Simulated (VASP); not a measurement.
The system is Ga3Ni2.

```
Ga Ni
1.0
     4.05000    0.00000    0.00000
    -2.02500    3.50740    0.00000
     0.00000    0.00000    4.89000
Ga Ni
3 2
Cartesian
  2.0250 1.1691 1.8337
  0.0000 2.3383 3.0562
  0.0000 0.0000 0.0000
  2.0250 1.1691 4.2152
  0.0000 2.3383 0.6748
```

| Item | Value |
| --- | --- |
| Program | VASP 6.6.1 |
| Task | relaxation of cell and atoms |
| Functional | PBE |
| Dispersion | D4 |
| Potentials or basis | VASP PAW PBE potentials, release 64 (Ga_d, Ni) |
| Cutoff | 600 eV |
| k mesh | 8 × 8 × 6 |
| Occupations | methfessel-paxton, width 0.1 eV |
| Spin | collinear spin, ferrimagnetic start |
| Starting moments | [0.0, 0.0, 0.0, 1.0, -0.5] μB |
| Fixed moment | 0 μB |
| Hubbard terms | Ni d U = 4 eV |

At the start: pressure -6.2 GPa; volume 13.89 Å³/atom.

Task: How do energy, volume and symmetry change on relaxing?

Result: Over 10 steps the energy falls by 28.6 meV/atom and the volume is 13.19 Å³/atom (-5.1 %); space group P-3m1 (No. 164, to 0.05 Å); moment 0.00 μB per cell.

The path:
```tsv
step	energy change (eV)	largest force (eV/Å)	pressure (GPa)	volume (Å³)
1	0.0000	0.8277	-6.21	69.46
2	-0.0938	0.3673	4.39	64.19
3	-0.1082	0.5130	1.21	65.51
4	-0.1311	0.2241	0.57	65.82
5	-0.1353	0.2797	-0.02	66.03
6	-0.1413	0.1224	-0.23	66.09
7	-0.1427	0.0201	-0.32	66.13
8	-0.1428	0.0072	-0.49	66.13
9	-0.1425	0.0116	0.65	65.66
10	-0.1430	0.0031	0.01	65.93
```

Final structure:
```
Ga Ni
1.0
     3.96781    0.00000    0.00000
    -1.98390    3.43622    0.00000
     0.00000    0.00000    4.83580
Ga Ni
3 2
Cartesian
  1.9839 1.1454 1.7304
  0.0000 2.2908 3.1054
  0.0000 0.0000 4.8358
  1.9839 1.1454 4.1355
  0.0000 2.2908 0.7003
```

Caveat: the total moment is fixed, so each spin has its own Fermi level; the U is typed as a test and isn't derived for this compound.

Time and hardware: the PBE+D4+U cell relaxation behind this (5 atoms in its input) needed 21 min on one MPI rank of AMD EPYC 9R45 (Zen 5). Command: `mpirun -np 1 vasp_std > vasp.out`. The host was shared with other jobs, which can slow a run.
